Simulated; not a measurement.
CaTiO3, space group Cmmm: an equation of state with a fit, run with the DFT code, driven from Python.

The script, `eos.py`:
```python
"""Equation of state of CaTiO3."""

import dft as az
from ase.eos import EquationOfState
from ase.units import GPa
import numpy as np

FUNCTIONAL = "pbesol"
CUTOFF_EV = 470
OCCUPATIONS = "fixed"
MESH = (6, 6, 6)

VECTORS = np.array([
    [2.651, -2.683, 0.0],
    [2.651, 2.683, 0.0],
    [0.0, 0.0, 3.777],
])
SITES = [
    ("Ca", (0.5, 0.5, 0.0)),
    ("Ti", (0.0, 0.0, 0.5)),
    ("O", (0.0, 0.0, 0.0)),
    ("O", (0.0, 0.5, 0.5)),
    ("O", (0.5, 0.0, 0.5)),
]


def make_crystal(cell):
    crystal = az.Crystal(lattice=az.Lattice.of(cell))
    for symbol, position in SITES:
        crystal = crystal.atom(symbol, position)
    return crystal

# uniform scaling of the cell
volumes, energies = [], []
for scale in np.linspace(0.95, 1.07, 5):
    cell = VECTORS * scale ** (1 / 3)
    setup = (
        make_crystal(cell).calculation()
        .functional(FUNCTIONAL)
        .basis(CUTOFF_EV)
        .occupations(OCCUPATIONS)
        .kpoints(*MESH)
    )
    summary = setup.run().report
    volumes.append(abs(np.linalg.det(cell)) / len(SITES))
    energies.append(summary["free_energy_ev"] / len(SITES))
    print(f"V = {volumes[-1]:8.4f} A^3/atom  F = {energies[-1]:.5f} eV/atom")

eos = EquationOfState(volumes, energies, eos="murnaghan")
v0, e0, bulk = eos.fit()
print(f"V0 = {v0:.4f} A^3/atom, E0 = {e0:.5f} eV/atom, B = {bulk / GPa:.1f} GPa")
```

Its results, one of them left out:

| V (Å³/atom) | F less the lowest row shown (meV/atom) |
| --- | --- |
| 10.208 | 78.25 |
| 10.531 | ? |
| 10.853 | 11.70 |
| 11.176 | 0.00 |
| 11.498 | 0.04 |

What is the missing energy at 10.531 Å³ an atom?

A third-order Birch-Murnaghan fit, E = E0 + (9 V0 B0 / 16) [(t - 1)³ B' + (t - 1)² (6 - 4t)] with t = (V0/V)^(2/3), through the 4 rows shown gives V0 = 11.334 Å³, B0 = 190.3 GPa, B' = 4.24 and E0 = -1.34 meV. At V = 10.531 Å³, t = 1.05020, and the fit interpolates to 37.04 meV. The run gave 37.04 meV, a miss of 0.00 meV.

What to keep in mind:
- No spin polarisation was allowed.
- Shape and fractional positions are held along the curve, so the bulk modulus is an upper value where they are free to relax.
- The structure is a deposited one; some such entries were measured under pressure or heat, so a shift against it needn't be the functional's error alone.
- Processor time in the engine: 12 s on 1 thread of Intel(R) Xeon(R) Processor @ 2.30GHz, on a shared host, peak memory 0.55 GiB.
